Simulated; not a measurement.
# SnSeS: the effect of functional

Crystal: SnSeS.

```
CELL_PARAMETERS angstrom
3.68344 0.00000 0.00000
-1.84172 3.18995 0.00000
0.00000 0.00000 6.23411
ATOMIC_POSITIONS crystal
Sn 0.33333 0.66667 0.00765
Se 0.00000 0.00000 0.75771
S 0.66667 0.33333 0.23464
```

The cell comes from a database or a generator and needn't be the stable form of this composition.

The cell isn't the ideal one: volume scaled by 0.94.

Alike in all runs:

```yaml
Program: an electronic-structure code
Task: single point
Potentials_or_basis: built-in PAW
k_mesh: 8 × 8 × 4
Occupations: fermi-dirac, width 0.05 eV
Spin: no spin polarisation
```

Q: One run gave: gap on the mesh 1.43 eV; pressure 5.0 GPa; largest force 0.66 eV/Å. Which functional did it use?
A. PBEsol
B. LDA
C. r2SCAN

A: C.

```tsv
functional	cutoff	gap on the mesh (eV)	pressure (GPa)	largest force (eV/Å)
LDA	420 eV (not typed: the program's choice for these potentials)	0.95	2.1	0.56
PBEsol	420 eV (not typed: the program's choice for these potentials)	1.03	4.0	0.70
r2SCAN	500 eV (not typed: the program's choice for these potentials)	1.43	5.0	0.66
```

Caveats: spin-orbit coupling is left out, which moves the levels of the heavy elements; the PAW data sets come from PBE, with cores solved anew for the run's functional, which leaves a small shift of forces and pressure; this functional lacks dispersion, which binds the layers, so the pressure and a relaxed spacing across them are unreliable (some runs).

A k mesh can miss the band edges.

Wall-clock times with 3 atoms in the input: LDA single point, 3.3 s; PBEsol single point, 3.3 s; r2SCAN single point, 6.5 s. They ran on one thread of Intel Xeon at 2.3 GHz. Launch command: `dft run input.yaml --threads 1 --pin off --max-ram 3584MiB --backend cpu --events-out ev --progress --plain --runs-dir out`. The times give a sense of scale, and aren't a controlled comparison. The hosts were shared with other jobs. The program was a development build.
